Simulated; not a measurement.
Geometry optimisation: input, command and trajectory.

```yaml
crystal:
  lattice:
    - [-2.2616482514, 2.2616482514, 5.6076768853]
    - [2.2616482514, -2.2616482514, 5.6076768853]
    - [2.2616482514, 2.2616482514, -5.6076768853]
  atoms:
    - { symbol: Ba, position: [0.0, 0.0, 0.0] }
    - { symbol: Al, position: [0.25, 0.75, 0.5] }
    - { symbol: Al, position: [0.75, 0.25, 0.5] }
    - { symbol: Al, position: [0.3810104362, 0.3810104362, 0.0] }
    - { symbol: Al, position: [0.6189895638, 0.6189895638, 0.0] }
basis:
  ecutwfc: 420
kpoints:
  mp_grid: { grid: [12, 12, 12] }
hamiltonian:
  xc: pbe
scf:
  occupations: { method: gaussian, width: 0.1 }
output:
  forces: true
  stress: true
  eigenvalues: true
relax:
  adjacent_minimum: "off"
  f_tol: 0.01
  max_steps: 30
  cell: { stress_tol: 0.1, fix: [volume] }
```

```bash
dft run input.yaml --threads 2 --pin off --max-ram 5120MiB --backend cpu --events-out ev --progress --plain --runs-dir out
```

Theory: DFT PBE, scalar-relativistic, plane waves, PAW.

The volume is held at 0.97 times that of the relaxed cell.

Of 4 frames 3 are shown, positions in Å and forces in eV/Å; the SCF threshold varies from step to step. Steps run on the plane waves of an earlier cell, with a Pulay correction in the pressure. The basis is chosen afresh for the last frame, the zero of the energies, and at times for earlier ones too; energy and pressure step there, also at an unchanged geometry.

```xyz
5
Lattice="-2.2616 2.2616 5.6077 2.2616 -2.2616 5.6077 2.2616 2.2616 -5.6077" Properties=species:S:1:pos:R:3:forces:R:3 pbc="T T T" step=1 free_energy_over_end_meV_per_atom=0.09 pressure_GPa=1.69
Ba    0.0000    0.0000    0.0000    0.0000    0.0000    0.0000
Al    2.2616    0.0000    2.8038    0.0000    0.0000    0.0000
Al    0.0000    2.2616    2.8038    0.0000    0.0000    0.0000
Al    0.0000    0.0000    4.2732    0.0000    0.0000    0.0540
Al    0.0000    0.0000    6.9422    0.0000    0.0000   -0.0540
5
Lattice="-2.2584 2.2584 5.6240 2.2584 -2.2584 5.6240 2.2584 2.2584 -5.6240" Properties=species:S:1:pos:R:3:forces:R:3 pbc="T T T" step=2 free_energy_over_end_meV_per_atom=0.02 pressure_GPa=1.63
Ba    0.0000    0.0000    0.0000    0.0000    0.0000    0.0000
Al    2.2584    0.0000    2.8120    0.0000    0.0000    0.0000
Al    0.0000    2.2584    2.8120    0.0000    0.0000    0.0000
Al    0.0000    0.0000    4.2933    0.0000    0.0000   -0.0256
Al    0.0000    0.0000    6.9546    0.0000    0.0000    0.0256
5
Lattice="-2.2591 2.2591 5.6201 2.2591 -2.2591 5.6201 2.2591 2.2591 -5.6201" Properties=species:S:1:pos:R:3:forces:R:3 pbc="T T T" step=4 free_energy_over_end_meV_per_atom=0.00 pressure_GPa=1.64
Ba    0.0000    0.0000    0.0000    0.0000    0.0000    0.0000
Al    2.2591    0.0000    2.8101    0.0000    0.0000    0.0000
Al    0.0000    2.2591    2.8101    0.0000    0.0000    0.0000
Al    0.0000    0.0000    4.2880    0.0000    0.0000   -0.0007
Al    0.0000    0.0000    6.9522    0.0000    0.0000    0.0007
```

The run took 36 s on 2 threads of Arm Neoverse V1, with other jobs on the host, peak memory 0.58 GiB.